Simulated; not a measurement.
**VO2 (P4_2/mnm): convergence test of the k-point mesh**

How fine a k-point mesh does VO2 (P4_2/mnm) need? Aim: a convergence test of the k-point mesh, for VO2 (P4_2/mnm), run from a script.

The COD entry's cell or inner coordinates are ideal or old and differ from later refinements, so a difference from it is no clean test against experiment.

Computed with the Python package of the program. Level of theory: DFT PBEsol, plane waves, PAW.

## Step 1: The structure

It takes space group P4_2/mnm (No. 136, tetragonal). Conventional cell: a = 4.530 Å, b = 4.530 Å, c = 2.869 Å, α = 90.00°, β = 90.00°, γ = 90.00°. V (site symmetry mmm) is surrounded by 6 O at 1.90 to 1.95 Å. O (site symmetry m2m) is surrounded by 3 V at 1.90 to 1.95 Å.

The script holds or builds the structure itself.

## Step 2: Script

The input, kconv_vo2.py:

```python
'''k-point test for VO2.'''

import csv

import dft as az


def main() -> None:
    vo2 = (
        az.Lattice.from_parameters(4.53, 4.53, 2.869, alpha=90, beta=90, gamma=90)
        .space_group(136, hermann_mauguin='P42/mnm')
        .atom('V', (0.0, 0.0, 0.0))
        .atom('O', (0.305, 0.305, 0.0))
        .moments(V=1.5)
    )

    setup = (
        vo2.calculation()
        .functional('pbesol')
        .basis(470)
        .occupations('Fermi-Dirac')
        .spin(az.SpinTreatment.COLLINEAR)
    )

    rows = []
    for value in [(2, 2, 3), (2, 2, 4), (3, 3, 5), (4, 4, 6), (5, 5, 8), (6, 6, 10)]:
        data = setup.kpoints(mesh=value).run(threads=1, backend='cpu').report
        rows.append((value, data['free_energy_ev'] / len(data['lattice']['sites']), data['n_iterations'], data['magnetization_mub'], data['n_kpoints']))

    with open('kconv.csv', 'w', newline='') as handle:
        writer = csv.writer(handle)
        writer.writerow(['mesh', 'F/atom (eV)', 'iterations', 'moment (muB)', 'k-points'])
        writer.writerows([round(v, 5) if isinstance(v, float) else v for v in row] for row in rows)

    # the last row is the reference
    for row in rows[:-1]:
        shift = 1000 * (row[1] - rows[-1][1])
        print(f'{row[0]}: {shift:+.2f} meV/atom' + ('  (within 1 meV)' if abs(shift) < 1 else ''))


if __name__ == '__main__':
    main()
```

## Step 3: Launch

Started as:

```bash
$ python kconv_vo2.py
```

The log of the run:

```text
(2, 2, 3): -2.42 meV/atom
(2, 2, 4): -0.04 meV/atom  (within 1 meV)
(3, 3, 5): +0.02 meV/atom  (within 1 meV)
(4, 4, 6): +0.03 meV/atom  (within 1 meV)
(5, 5, 8): +0.05 meV/atom  (within 1 meV)
```

Wall time 50 s (1 thread of Arm Neoverse V1, shared host); peak memory 0.55 GiB.

It wrote kconv.csv:

```csv
mesh,F/atom (eV),iterations,moment (muB),k-points
"(2, 2, 3)",-1336.39055,10,1.93014,6
"(2, 2, 4)",-1336.38818,11,1.86549,9
"(3, 3, 5)",-1336.38811,11,1.93191,9
"(4, 4, 6)",-1336.38811,11,1.95458,24
"(5, 5, 8)",-1336.38808,11,1.96809,30
"(6, 6, 10)",-1336.38813,10,1.96947,60
```

## Step 4: The runs side by side

The 6 runs, in the order started:

| run | k mesh | energy from run 6 (meV/atom) | moment (μB/cell) | SCF cycles | CPU time (s) |
| --- | --- | --- | --- | --- | --- |
| 1 | [2, 2, 3] | -2.42 | 1.93 | 10 | 2.6 |
| 2 | [2, 2, 4] | -0.04 | 1.87 | 11 | 3.6 |
| 3 | [3, 3, 5] | 0.02 | 1.93 | 11 | 3.7 |
| 4 | [4, 4, 6] | 0.03 | 1.95 | 11 | 8.6 |
| 5 | [5, 5, 8] | 0.05 | 1.97 | 11 | 11 |
| 6 | [6, 6, 10] | 0.00 | 1.97 | 10 | 20 |

Energies are free energies F = E - TS of the smeared occupations. 

## Step 5: Summary of results

| quantity | value |
| --- | --- |
| runs compared | 6 |
| last run but one, from the last | +0.05 meV/atom |
| within 5 meV/atom of the last run from | [2, 2, 3] |

**Reading.** From 2×2×4 on it stays within 1 meV an atom of the value at 6×6×10; the first row (2×2×3) is off by 2.4 meV and the last but one by 0.05 meV. This holds for F at a smearing of 0.1 eV; a narrower one needs a denser mesh. The last run costs about 7.6 times the first. What to keep in mind:
- The overall sign of a collinear moment is arbitrary, and semilocal functionals can give small moments to compounds that are paramagnetic.
- Without a Hubbard U or exact exchange, semilocal functionals often make such 3d compounds metallic or too weakly gapped.
- Shifts are counted from the finest mesh, which is itself no proven limit.
